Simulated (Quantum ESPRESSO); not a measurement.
BeSe:

```
Se Be
1.0
     0.00000    2.53500    2.53500
     2.53500    0.00000    2.53500
     2.53500    2.53500    0.00000
Se Be
1 1
Cartesian
  3.8025 3.8025 3.8025
  0.0000 0.0000 0.0000
```

Base run:

| Property | Result |
| --- | --- |
| Program | Quantum ESPRESSO 7.5 |
| Functional | PBEsol |
| Potentials or basis | GBRV 1.5 PBEsol |
| Cutoff | 612 eV |
| Density cutoff | 4898 eV |
| k mesh | 9 × 9 × 9 |
| Occupations | fermi-dirac, width 0.05 eV |
| Spin | no spin polarisation |

Its results: band gap on the k mesh 2.46 eV, indirect (least direct gap 4.55 eV); pressure 3.1 GPa.

Task: The run is repeated on the same cell with these changes: functional from PBEsol to LDA; potentials or basis from GBRV 1.5 PBEsol to GBRV 1.5 LDA. What comes out?

Result: Band gap on the k mesh 2.46 eV, indirect (least direct gap 4.49 eV); pressure 0.7 GPa.

Caveats: the mesh misses the band edges, which the band path finds closer together; some levels on the path didn't converge (some runs).

Wall times with 2 atoms in the input: PBEsol band structure, 13 s; LDA band structure, 13 s. They ran on 2 MPI ranks of Intel Xeon Platinum 8488C (Sapphire Rapids). Each time covers all that its run computed. The hosts were shared with other jobs, which can slow a run.
